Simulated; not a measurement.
La2O3 (P-3m1) from a database of computed structures, relaxed with r2SCAN in a plane-wave code: it is trigonal, P-3m1 (No. 164); a = 3.935 Å, c = 6.126 Å in the conventional setting, 16.43 Å³ an atom. La is surrounded by 7 O at 2.37–2.73 Å; O is surrounded by 4 La at 2.37–2.45 Å; O is surrounded by 6 La at 2.73 Å. It was then strained (epitaxial in the xy plane), atoms relaxed again within the symmetry left. Unstrained, HSE06 gives 5.288 eV (L → K, 6×6×2 mesh), and the band edges keep their places in every row. The normal direction was relaxed to zero stress. Stress is positive in compression. No magnetic order and no zero-point or thermal motion.

Axes as in this cell:
```
CELL_PARAMETERS angstrom
3.93510 0.00000 0.00000
-1.96755 3.40790 0.00000
0.00000 0.00000 6.12623
ATOMIC_POSITIONS crystal
La 0.66667 0.33333 0.75384
La 0.33333 0.66667 0.24616
O 0.66667 0.33333 0.35389
O 0.33333 0.66667 0.64611
O 0.00000 0.00000 0.00000
```

```tsv
strain (%)	ε	ΔE_g, HSE06 (eV)	Δσ_xx, r2SCAN (GPa)	Δ(r2SCAN+SOC gap)
+1.0	+0.0100	-0.119	-2.21	-0.109
+2.0	+0.0200	-0.234	-4.21	-0.213
+4.0	+0.0400	-0.452	-7.62	-0.409
```

Problem. Fit ΔE_g = a x + b x² to these rows by least squares, with x = ε.

Solution. The normal equations take Σx² = 2.100e-03, Σx³ = 7.300e-05, Σx⁴ = 2.730e-06, ΣxΔE = -2.395e-02 and Σx²ΔE = -8.287e-04, and give a = -12.10 eV, b = +20.0 eV; the largest residual is 0.000 eV.

Problem. Fit the change of σ_xx in the same way.

Solution. Δσ_xx = -230.7 x + (1006) x² GPa. The slope, 231 GPa, is the biaxial modulus of the film.

Problem. Predict the withheld row at +3.0 % (x = +0.0300).

Solution. ΔE_g ≈ -12.10 × (+0.0300) + (20.0) × (+0.0300)² = -0.345 eV, and Δσ_xx ≈ -6.02 GPa. The runs give -0.345 eV and -5.99 GPa, off by 0.000 eV and +0.03 GPa.

Problem. Fit the last column too (unstrained value 4.213 eV), and predict it for the withheld row.

Solution. Δ = -11.09 x + (21.7) x² eV, which gives -0.313 eV at x = +0.0300; the run gives -0.314 eV. Its slope is 0.92 of HSE06's.

Only the levels marked +SOC include spin-orbit coupling.

The meshes of the hybrids are coarse, so their gaps aren't converged to the digits shown.

Timing: 15 timed runs behind this (inputs of 5 atoms) needed 9.4 to 50 s of wall time each (median 18 s), on 2 threads of AMD EPYC 7R13 (Zen 3), plus one NVIDIA H100 GPU for 10 of the runs. Of these: r2SCAN single point (5 runs), 9.4 to 11 s each on 2 threads; HSE06 single point (5 runs), 32 to 50 s each on one NVIDIA H100 GPU, with 2 threads. The times give a sense of scale, and aren't a controlled comparison. The hosts were shared, so the times are rough. The program was a development build.
